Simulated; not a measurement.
LiAlO₂: energy from the work of forces and stress

```
Li Al O
1.0
     1.39662    0.80634    4.70567
    -1.39662    0.80634    4.70567
     0.00000   -1.61267    4.70567
Li Al O
1 1 2
Direct
  0.00000 0.00000 0.00000
  0.50000 0.50000 0.50000
  0.23861 0.23861 0.23861
  0.76139 0.76139 0.76139
```

Theory: DFT PBE, scalar-relativistic, plane waves, PAW.

Settings: cutoff 420 eV, Γ-centred mesh 9×9×9 on the computed 4-atom cell, Gaussian smearing of 0.02 eV; no spin polarisation.

At the start the stress (GPa, compression positive, xx yy zz yz xz xy) is 7.21 7.21 7.16 0.00 0.00 0.00 and the forces (eV/Å) are Li1 (0.00, 0.00, 0.00); Al2 (0.00, 0.00, 0.00); O3 (0.00, 0.00, 0.31); O4 (0.00, 0.00, -0.31). Each variant moves atoms by u and then strains the cell by ε, so an atom ends at (r + u)(1 + ε); shears are tensor components, each standing twice in ε. The starting volume is 31.80 Å³.

Variant 1: strain (xx yy zz yz xz xy, %) 0.15 0.05 2.88 -2.00 0.00 0.00, moves (Å) Li1 (0.000, 0.015, 0.020); Al2 (0.000, -0.028, 0.062); O3 (0.000, -0.002, 0.011); O4 (0.000, 0.015, -0.094). There the stress is 2.01 6.24 -10.94 3.85 0.00 0.00 GPa and the forces (eV/Å) are Li1 (0.00, -0.03, 0.48); Al2 (0.00, 0.05, -2.23); O3 (0.00, 0.19, -0.31); O4 (0.00, -0.21, 2.07).

Variant 2: strain (xx yy zz yz xz xy, %) 2.44 2.44 -0.56 0.00 0.00 0.00, moves (Å) O3 (0.000, 0.000, -0.212); O4 (0.000, 0.000, 0.212). There the stress is 18.16 18.16 32.69 0.00 0.00 0.00 GPa and the forces (eV/Å) are Li1 (0.00, 0.00, 0.00); Al2 (0.00, 0.00, 0.00); O3 (0.00, 0.00, 5.44); O4 (0.00, 0.00, -5.44).

Variant 3: strain (xx yy zz yz xz xy, %) 5.00 1.98 -2.51 1.05 1.83 2.62, moves (Å) Li1 (-0.148, 0.256, 0.000); Al2 (0.045, -0.078, 0.000); O3 (-0.170, -0.217, -0.035); O4 (0.273, 0.039, 0.035). There the stress is -4.31 6.65 36.29 8.67 15.02 -9.49 GPa and the forces (eV/Å) are Li1 (0.66, -1.15, 0.00); Al2 (-0.05, 0.09, 0.00); O3 (2.13, 1.93, 1.32); O4 (-2.74, -0.88, -1.32).

Variant 4: strain (xx yy zz yz xz xy, %) -3.54 -3.54 5.46 0.00 0.00 0.00, moves (Å) O3 (0.000, 0.000, -0.141); O4 (0.000, 0.000, 0.141). There the stress is 40.26 40.26 19.19 0.00 0.00 0.00 GPa and the forces (eV/Å) are Li1 (0.00, 0.00, 0.00); Al2 (0.00, 0.00, 0.00); O3 (0.00, 0.00, 4.03); O4 (0.00, 0.00, -4.03).

Problem. Estimate each change of free energy from forces and stresses by the trapezoid rule along the path (r + tu)(1 + tε), t from 0 to 1, and compare with the computed change.

Solution. The derivative of the energy along the path is −F·u(1 + tε) for the atoms and −V σ(1 + tε)⁻¹ : ε for the cell, with F, σ and V taken at t (σ positive in compression; 1 eV/Å³ = 160.2 GPa). Averaging t = 0 and t = 1 gives, in meV per atom:
```
variant work on atoms work on cell sum computed
      1           38.8           6.0   44.8      48.4
      2          303.4         -25.4  278.0     281.7
      3          274.2          12.2  286.4     257.7
      4          161.4          50.6  212.0     197.3
```

The rule is exact for a quadratic energy surface and overshoots a term ct³ by c/2, so the difference between the last two columns measures the net anharmonic part along the path (terms of opposite sign can cancel, and the finite basis adds a little): 1 to 11 % here.

Run times: 5 timed runs behind this (PBE single point; inputs of 4 atoms) needed 3.9 to 21 s of wall time each (median 5.7 s), on one thread (processor not recorded). Launch command: `dft run input.yaml --threads 1 --pin off --max-ram 1331MiB --backend cpu --events-out ev --progress --plain --runs-dir out`. The program was a development build.
